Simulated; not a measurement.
## NMR crystallography of Na2S with Cu replacing Na: given against relaxed positions

Start: a supercell of Na2S (antifluorite type, Fm-3m) built from a computed structure from the Materials Project (it need not be an observed phase), with all atoms left at the host's positions.

```cif
data_Na15CuS8
_symmetry_space_group_name_H-M 'F-43m'
_symmetry_Int_Tables_number 216
_cell_length_a 12.9966
_cell_length_b 12.9966
_cell_length_c 12.9966
_cell_angle_alpha 90.000
_cell_angle_beta 90.000
_cell_angle_gamma 90.000
loop_
_atom_site_label
_atom_site_type_symbol
_atom_site_symmetry_multiplicity
_atom_site_Wyckoff_symbol
_atom_site_fract_x
_atom_site_fract_y
_atom_site_fract_z
Cu Cu 4 a 0.5000 0.0000 0.5000
Na2 Na 24 g 0.7500 0.0000 0.7500
Na8 Na 4 b 0.0000 0.5000 0.0000
Na9 Na 4 d 0.7500 0.7500 0.7500
Na10 Na 24 f 0.0000 0.7500 0.0000
Na16 Na 4 c 0.2500 0.2500 0.2500
S17 S 16 e 0.3750 0.1250 0.3750
S20 S 16 e 0.8750 0.8750 0.6250
```

One atom of each set is listed; the run and its k-mesh use a cell of 24 atoms with edges of 9.19, 9.19, 9.19 Å.

Method: Kohn–Sham DFT, PBE, plane waves and PAW, scalar-relativistic, 420 eV cutoff, Γ-centred 3×3×3 k-points, Fermi–Dirac smearing 0.01 eV.

The largest force at the start is 0.57 eV/Å. Relaxing the ions at fixed cell moves them by 0.145 Å at most (atom 17, S) and 0.065 Å rms.

```json
{"site": "Cu", "moved (Å)": "0.000", "first shell before": "4 S at 2.81 Å", "first shell after": "4 S at 2.67 Å", "V_zz before (10²¹ V/m²)": "0.00", "η before": "–"}
{"site": "Na2", "moved (Å)": "0.033", "first shell before": "4 S at 2.81 Å", "first shell after": "4 S at 2.80–2.88 Å; also 1 Na at 3.22 Å", "V_zz before (10²¹ V/m²)": "-0.037", "η before": "0.61"}
{"site": "Na10", "moved (Å)": "0.042", "first shell before": "4 S at 2.81 Å", "first shell after": "4 S at 2.74–2.84 Å", "V_zz before (10²¹ V/m²)": "-0.16", "η before": "0.68"}
{"site": "S17", "moved (Å)": "0.145", "first shell before": "7 Na at 2.81 Å, 1 Cu at 2.81 Å", "first shell after": "1 Cu at 2.67 Å, 7 Na at 2.74–2.96 Å", "V_zz before (10²¹ V/m²)": "5.41", "η before": "0.00"}
{"site": "S20", "moved (Å)": "0.004", "first shell before": "8 Na at 2.81 Å", "first shell after": "8 Na at 2.80–2.84 Å", "V_zz before (10²¹ V/m²)": "-0.039", "η before": "0.00"}
```

Question: How do the gradients change?

Answer: 

```json
{"site": "Cu", "V_zz after": "0.00", "η after": "–", "change of V_zz": "0.00"}
{"site": "Na2", "V_zz after": "-0.26", "η after": "0.35", "change of V_zz": "-0.22"}
{"site": "Na10", "V_zz after": "-0.29", "η after": "0.85", "change of V_zz": "-0.13"}
{"site": "S17", "V_zz after": "5.63", "η after": "0.00", "change of V_zz": "+0.22"}
{"site": "S20", "V_zz after": "-0.096", "η after": "0.00", "change of V_zz": "-0.06"}
```

The largest change of V_zz is on Na2, from -0.037 to -0.26. In per cent, |V_zz| changes by +4 on S (all sites that start above 0.5). On Na10 V_xx and V_yy change places (or their axes turn by over 50°), so the two values of η hide a larger change. Other sites without a gradient aren't listed.

The defect repeats with the cell of 24 atoms, so it feels its images: sites between two images don't show the values beside a lone defect, and zeros or small values of η there can come from the images' arrangement.
Before: The neighbours have not yet relaxed around the defect (largest force 0.57 eV/Å), so a real crystal will differ.
After: The relaxation keeps the site symmetry -43m of the start, so the impurity can't leave its site; a start off the site could end lower.

Of two timed runs behind this (inputs of 24 atoms), the shorter took 43 s of wall time and the longer 90 s, on one thread of Arm Neoverse V1. Launch command: `dft run input.yaml --threads 1 --pin off --max-ram 3072MiB --backend cpu --events-out ev --progress --plain --runs-dir out`. The machines were shared, and the program was a development build.
